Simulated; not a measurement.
Runs of the program on MnGaGe. Symmetry: P4/nmm, No. 129, tetragonal system. The conventional cell has a = 3.946 Å, b = 3.946 Å, c = 5.911 Å, α = 90.00°, β = 90.00°, γ = 90.00°. Ge (site symmetry 4mm) has 5 Ga at 2.50 to 2.79 Å and 4 Mn at 2.58 Å as nearest neighbours. Around Ga (site symmetry 4mm) lie 5 Ge at 2.50 to 2.79 Å and 4 Mn at 2.64 Å. Mn (site symmetry -4m2) has 4 Ge at 2.58 Å and 4 Ga at 2.64 Å and 4 Mn at 2.79 Å as nearest neighbours. The cell is a database's computed one.

```tsv
spin	fixed moment (μB)	pressure (GPa)	moment (μB)	largest force (eV/Å)
collinear, program default start	0.0	-10.7	0.00	1.42
collinear, ferromagnetic start	8.0	7.2	8.00	(a)
collinear, ferromagnetic start	6.0	-0.7	6.00	(b)
collinear, ferromagnetic start	10.0	16.8	10.00	0.90
collinear, ferromagnetic start	16.0	48.9	16.00	2.41
```

Alike in all rows: task single point; level PBEsol; potentials or basis built-in PAW; cell as given; k mesh 6 × 6 × 4; cutoff (eV) 420; smearing fermi-dirac 0.05 eV.

Estimate the missing entries.

(a) 0.38; (b) 0.04.

Caveats: the total moment is fixed, so each spin has its own Fermi level; the PAW data sets come from PBE, with cores solved anew for the run's functional, which leaves a small shift of forces and pressure; the thresholds are loose for stress; forces of over 1 eV/Å show positions far from the minimum, so gaps and moduli don't describe the material at rest (some runs); the pressure on the cell as given is tens of GPa (some runs).

Run times: 5 timed runs behind this (PBEsol single point; inputs of 6 atoms) took 9.7 to 16 s of wall time each (median 13 s), on 2 threads of Arm Neoverse V2. Launch command: `dft run input.yaml --threads 2 --pin off --max-ram 5632MiB --backend cpu --events-out ev --progress --plain --runs-dir out`. The hosts were shared, and the program was a development build.
